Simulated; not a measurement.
TiSe:

```
CELL_PARAMETERS angstrom
4.17836 0.00000 0.00000
0.00000 4.17836 0.00000
0.00000 0.00000 5.98442
ATOMIC_POSITIONS crystal
Se 0.00000 0.50000 0.76056
Se 0.50000 0.00000 0.23944
Ti 0.00000 0.00000 0.00000
Ti 0.50000 0.50000 0.00000
```

The cell comes from a database or a generator and needn't be the stable form of this composition.

Base run:

- Program: an electronic-structure code
- Functional: RPBE
- Potentials or basis: built-in PAW
- Cutoff: 420 eV (not typed: the program's choice for these potentials)
- k mesh: 7 × 7 × 5
- Occupations: gaussian, width 0.1 eV
- Spin: no spin polarisation

Its results: band gap on the k mesh none (metal or under the smearing width); pressure 1.8 GPa; largest force 0.177 eV/Å.

**Question.** The run is repeated on the same cell with these changes: functional from RPBE to PBEsol; occupations from gaussian, width 0.1 eV to gaussian, width 0.05 eV. What comes out?

**Answer.** Band gap on the k mesh none (metal or under the smearing width); pressure -2.9 GPa; largest force 0.340 eV/Å.

Caveats: this functional lacks dispersion, which binds the layers, so the pressure and a relaxed spacing across them are unreliable; the PAW data sets come from PBE, with cores solved anew for the run's functional, which leaves a small shift of forces and pressure.

Wall-clock times with 4 atoms in the input: RPBE single point, 3.3 s; PBEsol single point, 4.2 s. They ran on 2 threads of Intel Xeon Platinum 8259CL (Skylake/Cascade Lake). Launch command: `dft run input.yaml --threads 2 --pin off --max-ram 5632MiB --backend cpu --events-out ev --progress --plain --runs-dir out`. This isn't a like-for-like benchmark. The hosts were shared with other jobs. The program was a development build.
